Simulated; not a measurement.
# AlP (F-43m): a series of runs

Aim: see how the results for AlP move with the level of theory and the settings. Levels: PBE, LDA. Tasks: single point.

All numbers are computed with an electronic-structure code; they aren't measurements. Logs are shortened: lines on timing, memory, paths and dates and some standing lists are left out, and cuts for length are marked.

**Experimental background.**

A printed reference work, data compilation reports, for a bulk crystal of AlP at 4.2 K: band gap 2.505 eV (indirect).

The results are compared with them further down.

## (1) The structure

It takes space group F-43m (No. 216, cubic). The conventional cell has a = 5.451 Å, b = 5.451 Å, c = 5.451 Å, α = 90.00°, β = 90.00°, γ = 90.00°. P (site symmetry -43m) has 4 Al at 2.36 Å as nearest neighbours. Al (site symmetry -43m) has 4 P at 2.36 Å as nearest neighbours.

## (2) Single point, PBE

input.yaml

```yaml
crystal:
  lattice:
    - [0.0, 2.7255, 2.7255]
    - [2.7255, 0.0, 2.7255]
    - [2.7255, 2.7255, 0.0]
  atoms:
    - { symbol: P, position: [0.75, 0.75, 0.75] }
    - { symbol: Al, position: [0.0, 0.0, 0.0] }
kpoints:
  mp_grid: { grid: [6, 6, 6] }
scf:
  occupations: { method: fermi_dirac, width: 0.06 }
hamiltonian:
  xc: pbe
  pseudopotentials: { kind: all_electron, lapw: { basis_error: 0.004 } }
output:
  forces: true
  stress: true
  eigenvalues: true
```

Potentials or basis: all-electron LAPW, scalar-relativistic.

The run is started by

```console
$ dft run input.yaml --threads 1 --pin off --max-ram 3072MiB --backend cpu --events-out ev --progress --plain --runs-dir out
```

The log of the run:

```text
Warning: RAYON_NUM_THREADS=1 ignored (pool sized by the plan → 1); use --threads N
LAPW: plane waves up to 6.799 Å⁻¹, error target 4.0e-3 eV per atom; small_component_spin mean_spin; Al in spheres of 1.211 Å, 11 of its electrons in bands, Dirac shells []; P in spheres of 1.150 Å, 13 of its electrons in bands, Dirac shells [] (how accurate: hamiltonian.pseudopotentials.lapw.basis_error, Limitations)
Engine: dft, aarch64-unknown-linux-gnu
Pseudopotentials: kind: all_electron
Pseudopotential: P, LAPW, valence charge 13, lapw/all_electron/scalar/gaussian/P, Koelling and Harmon's equation, gaussian nucleus
Pseudopotential: Al, LAPW, valence charge 11, lapw/all_electron/scalar/gaussian/Al, Koelling and Harmon's equation, gaussian nucleus
Functional definition: PBE
  parameter kappa = 0.804
  parameter beta = 0.06672455060314922
  exchange = pbe_x(kappa = kappa, mu = beta*pi^2/3)
  correlation = pbe_c(beta = beta)
Crystal: 2 atoms, lattice volume = 40.492 Å³
Basis set: ecut = 176.0962074923622 eV, 181 PW (Γ), exchange–correlation at level 2
Bands: 16, of which v1, the nominal top of the filled ones, is band 12 counted from 1 (11 counted from 0)
Symmetry: 24 space group operations
Space group: F-43m (ITA 216), of the structure as read, at distance tolerance 3.4e-5 Å
k-points: 16 of 216 (time reversal used)
Non-local potential: P, projectors of the file, none
Non-local potential: Al, projectors of the file, none
Initial density: superposition of atomic densities (chi_scale 0.1, normalization cell, long waves kept (reshape's long-wave potential 0.00 eV rms))
Initial wavefunctions: plane waves of lowest kinetic energy (no species holds an atomic orbital)
Functional: x = pbe(κ = 0.804, μ = 0.2195149727645171), c = pbe(β = 0.06672455060314922)
iter 1 solved again at ethr=5.14e-3 eV; its pass at ethr=1.00e-1 eV (dr2=1.23e0 eV) is discarded
SCF iter   1: F=—  HF=-15918.086119 eV  |F-HF|=—  |Δ(HF+E_count)|=         —  Δρ=4.53e-2  dr2=1.23e0  ethr=5.14e-3  ⟨swp⟩=2.0  Hψ=1854  notcnv=0
preconditioner: auto → none  [insulator: Δε(μ)=2.226 eV  Ē_g=10.290 eV  σ=0.060 eV  W_gap=1.00  n_scr=14 (ndim 8)  ℏωp=16.5 eV  f_vac=0.000  D(μ)=0.00/eV (n_scr^D=0)  ε∞_Penn≈3.6]
iter 2 solved again at ethr=3.25e-4 eV; its pass at ethr=5.14e-3 eV (dr2=7.81e-2 eV) is discarded
SCF iter   2: F=—  HF=-15917.751125 eV  |F-HF|=—  |Δ(HF+E_count)|=   3.35e-1  Δρ=1.56e-2  dr2=7.78e-2  ethr=3.25e-4  ⟨swp⟩=2.0  Hψ=1296  notcnv=0
SCF iter   3: F=—  HF=-15917.742978 eV  |F-HF|=—  |Δ(HF+E_count)|=         —  Δρ=6.17e-3  dr2=1.31e-2  ethr=3.24e-4  ⟨swp⟩=2.0  Hψ=719  notcnv=0
the basis was enlarged: its passes take 375.7 KiB over the memory plan, 1 of 1 planned eigensolver slots
SCF iter   4: F=—  HF=-15917.743380 eV  |F-HF|=—  |Δ(HF+E_count)|=   4.02e-4  Δρ=4.59e-4  dr2=5.22e-5  ethr=5.48e-5  ⟨swp⟩=2.0  Hψ=661  notcnv=0
SCF iter   5: F=—  HF=-15917.743442 eV  |F-HF|=—  |Δ(HF+E_count)|=   6.19e-5  Δρ=8.46e-5  dr2=1.65e-6  ethr=2.18e-7  ⟨swp⟩=3.0  Hψ=716  notcnv=0
SCF iter   6: F=-15917.743445 eV  HF=-15917.743445 eV  |F-HF|=1.30e-7  |Δ(HF+E_count)|=   2.36e-6  Δρ=1.60e-5  dr2=7.28e-8  ethr=6.88e-9  ⟨swp⟩=3.0  Hψ=716  notcnv=0
SCF 1 converged in 6 iterations: F = -15917.743445 eV  dr2 = 7.28e-8
SCF converged after 6 iterations
Free energy (F): -15917.743445 eV
Harris-Foulkes:  -15917.743445 eV  (|F-HF|=1.30e-7)
Internal energy: -15917.743445 eV  (E = F + TS)
E sigma→0 (E₀):  -15917.743445 eV
Entropy (-TS):   -0.000000 eV (-0.000 meV/atom)
Fermi energy:    7.132160 eV
--- Per-component energies (eV) ---
  E_band       = -1508.604411
  E_kinetic    = 15966.419555
  E_xc         = -1139.346347
  E_electrostatic = -30744.816652  (all electrons and nuclei)
  E_smearing   = -0.000000  (= −TS)
  E_closure    = 0.000000  (closes the sum)
  E_atoms      = -15907.407187  (free atoms, spherical and without spin; not in F)
  Σ components = -15917.743445   (vs F -15917.743445, Δ=0.00e0)
  Basis errors (estimates in eV, not in F): energy 2.0e-3 per atom: plane waves 1.8e-3 (1.1e-3 summed), levels above the bands 4.0e-47, relativity 4.1e-8, radial functions 1.6e-4, core shells 3.8e-13; eigenvalues (radial functions only) 4.7e-6; not estimated: angular momenta, meshes, grids; target (lapw.basis_error) 4.0e-3; muffin-tin radii Al 1.211 Å, P 1.150 Å
--- Forces (eV/Å), atoms counted from 1 ---
  atom   1  P      0.00000000    -0.00000000     0.00000000
  atom   2  Al    -0.00000000     0.00000000    -0.00000000
  max |Σ_I F_I| component: 1.62e-17 eV/Å
--- Stress (GPa, compression-positive) ---
        2.742349       0.000000      -0.000000
        0.000000       2.742349       0.000000
       -0.000000       0.000000       2.742349
  P = ⅓ Tr σ = 2.7423 GPa (27.423 kbar)
--- Band table (eV; the first three rows and the last of 16) ---
  k-point 0: bands = ["-160.4404", "-110.9076", "-110.9076", "-110.9076", "-96.0779", "-57.5400", "-57.5400", "-57.5400", "-5.1900", "6.3448", "6.3448", "6.3448", "9.6876", "10.9093", "10.9093", "10.9093"]
  k-point 1: bands = ["-160.4405", "-110.9077", "-110.9077", "-110.9077", "-96.0779", "-57.5403", "-57.5401", "-57.5401", "-4.8849", "4.4698", "6.1012", "6.1012", "9.9932", "11.3447", "11.3447", "12.0319"]
  k-point 2: bands = ["-160.4404", "-110.9077", "-110.9077", "-110.9077", "-96.0779", "-57.5404", "-57.5401", "-57.5401", "-4.0900", "1.9936", "5.7285", "5.7285", "9.4153", "11.3921", "11.3921", "14.3037"]
  k-point 15: bands = ["-160.4404", "-110.9077", "-110.9077", "-110.9077", "-96.0779", "-57.5404", "-57.5403", "-57.5403", "-2.7916", "1.2882", "3.4215", "3.6644", "9.6594", "10.6633", "14.0143", "14.3601"]
```

Run time: 1.9 s. Hardware: 1 thread of Arm Neoverse V2, shared host; peak memory 0.2 GiB.

Results:

```
Free energy            : -15917.7434 eV
Pressure               : 2.7 GPa
Band gap on the k mesh : 1.57 eV, indirect (least direct gap 3.34 eV)
```

Levels at points of the mesh, in eV from the valence-band top:
```csv
k point,band 10,band 11,band 12,band 13,band 14,band 15
"(0.00, 0.00, 0.00)",0.00,0.00,0.00,3.34,4.56,4.56
"(0.00, 0.00, -0.50)",-5.55,-0.77,-0.77,2.83,4.82,4.82
"(0.00, -0.50, -0.50)",-5.33,-2.11,-2.11,1.57,2.47,11.11
```

## (3) Single point, LDA

input.yaml

```yaml
crystal:
  lattice:
    - [0.0, 2.7255, 2.7255]
    - [2.7255, 0.0, 2.7255]
    - [2.7255, 2.7255, 0.0]
  atoms:
    - { symbol: P, position: [0.75, 0.75, 0.75] }
    - { symbol: Al, position: [0.0, 0.0, 0.0] }
kpoints:
  mp_grid: { grid: [8, 8, 8] }
scf:
  occupations: { method: gaussian, width: 0.02 }
hamiltonian:
  xc: lda
  pseudopotentials: { kind: all_electron, lapw: { basis_error: 0.001 } }
output:
  forces: true
  stress: true
  eigenvalues: true
```

Potentials or basis: all-electron LAPW, scalar-relativistic.

The run is started by

```console
$ dft run input.yaml --threads 1 --pin off --max-ram 3072MiB --backend cpu --events-out ev --progress --plain --runs-dir out
```

Wall time 4.1 s (1 thread of Arm Neoverse V2, shared host); peak memory 0.22 GiB.

It converged, with:

| Quantity | Value |
| --- | --- |
| Free energy | -15863.5058 eV |
| Pressure | -0.9 GPa |
| Band gap on the k mesh | 1.44 eV, indirect (least direct gap 3.14 eV) |

Levels at points of the mesh, in eV from the valence-band top:
```csv
k point,band 9,band 10,band 11,band 12,band 13,band 14,band 15,band 16
"(0.00, 0.00, 0.00)",-11.54,0.00,0.00,0.00,3.14,4.48,4.48,4.48
"(0.00, 0.00, -0.50)",-9.83,-5.60,-0.77,-0.77,2.68,4.73,4.73,8.09
"(0.00, -0.50, -0.50)",-9.16,-5.37,-2.13,-2.13,1.44,2.33,10.93,10.93
```

## (4) Comparison with measurements

Step 2. Measured gap of AlP: 2.505 eV (indirect; 4.2 K; a printed reference work, data compilation). This calculation gives 1.57 eV (-0.94 eV). The value is that of PBE on a finite k mesh, which can miss the band edges, without temperature or zero-point motion. Semilocal functionals fall short of measured gaps as a rule.

Step 3. Measured gap of AlP: 2.505 eV (indirect; 4.2 K; a printed reference work, data compilation). This calculation gives 1.44 eV (-1.07 eV). The value is that of LDA on a finite k mesh, which can miss the band edges, without temperature or zero-point motion. Semilocal functionals fall short of measured gaps as a rule.
